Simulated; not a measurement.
**Bi2Pd (Urvantsevite) under changes of volume**

One of the cells (24.458 Å³/atom); the others are scaled copies at fixed shape and fractional positions:

```
Bi Pd
1.0
    -1.68100    1.68100    6.49150
     1.68100   -1.68100    6.49150
     1.68100    1.68100   -6.49150
Bi Pd
2 1
Cartesian
  0.0000 0.0000 8.2702
  0.0000 0.0000 4.7128
  0.0000 0.0000 0.0000
```

* Program: an electronic-structure code
* Functional: PBEsol
* Potentials or basis: built-in PAW
* Cutoff: 420 eV (not typed: the program's choice for these potentials)
* k mesh: 11 × 11 × 11
* Occupations: fermi-dirac, width 0.05 eV
* Spin: no spin polarisation

```csv
volume (Å³/atom),energy over the lowest point (meV/atom),pressure (GPa),largest force (eV/Å)
22.990,15.70,4.8,0.284
23.480,4.58,2.5,0.138
23.969,0.00,0.5,0.005
24.458,1.22,-1.3,0.115
24.947,?,?,?
25.436,18.51,-4.3,0.324
25.925,33.50,-5.5,0.414
```

What does the run at 24.947 Å³/atom give?

Energy over the lowest point 7.58 meV/atom; pressure -2.9 GPa; largest force 0.225 eV/Å.

Worked out: A Birch-Murnaghan fit of order 3 (a polynomial in V^(-2/3)) to the other rows has its minimum at 24.10 Å³/atom with B0 = V·E''(V) = 90 GPa and B' = 4.8 at fixed shape and positions, which overstates the stiffness. It gives 7.58 meV/atom at 24.947 Å³/atom, against the run's 7.58, and -dE/dV = -2.9 GPa, against -2.9.

Energies are extrapolated to zero smearing.

Caveats: the PAW data sets come from PBE, with cores solved anew for the run's functional, which leaves a small shift of forces and pressure.

Timing: 7 timed runs behind this (PBEsol single point; inputs of 3 atoms) needed 5.6 to 10 s of wall time each (median 9.6 s), on 2 threads of Arm Neoverse V2. Launch command: `dft run input.yaml --threads 2 --pin off --max-ram 5632MiB --backend cpu --events-out ev --progress --plain --runs-dir out`. The hosts were shared, and the program was a development build.
